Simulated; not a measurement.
**PdRh: equation of state with r2SCAN**

PdRh:

```xyz
2
Lattice="1.3792 0.7963 4.4952 -1.3792 0.7963 4.4952 0.0000 -1.5926 4.4952" Properties=species:S:1:pos:R:3 pbc="T T T"
Pd    0.0000    0.0000    0.0000
Rh    0.0000    0.0000    6.7429
```

The cell comes from a database or a generator and needn't be the stable form of this composition.

| Quantity | Value |
| --- | --- |
| Program | unnamed code |
| Task | equation of state |
| Functional | r2SCAN |
| Potentials or basis | built-in PAW |
| Cutoff | 500 eV |
| Density cutoff | 2000 eV |
| k mesh | 11 × 11 × 11 |
| Occupations | fermi-dirac, width 0.05 eV |
| Spin | no spin polarisation |

```yaml
Equilibrium_volume: 14.30 Å³/atom
Bulk_modulus_at_fixed_shape_and_positions: 231 GPa
Pressure_derivative_of_the_bulk_modulus: 5.4
```

Energy against volume, from the lowest point:
```csv
volume (Å³/atom),energy (meV/atom)
13.922,7.19
14.218,0.00
14.515,1.98
14.811,11.99
15.107,29.03
15.403,52.23
15.699,80.76
```

All runs of the series together: 110 s on 2 threads of Intel(R) Xeon(R) Processor @ 2.50GHz (Skylake/Cascade Lake) (shared host).

Caveat: the cell was scaled at fixed shape and fractional positions, which overstates the stiffness of a crystal with free parameters, most of all of layers and chains; the PAW data sets were made with another functional, which shifts forces and pressure a little.
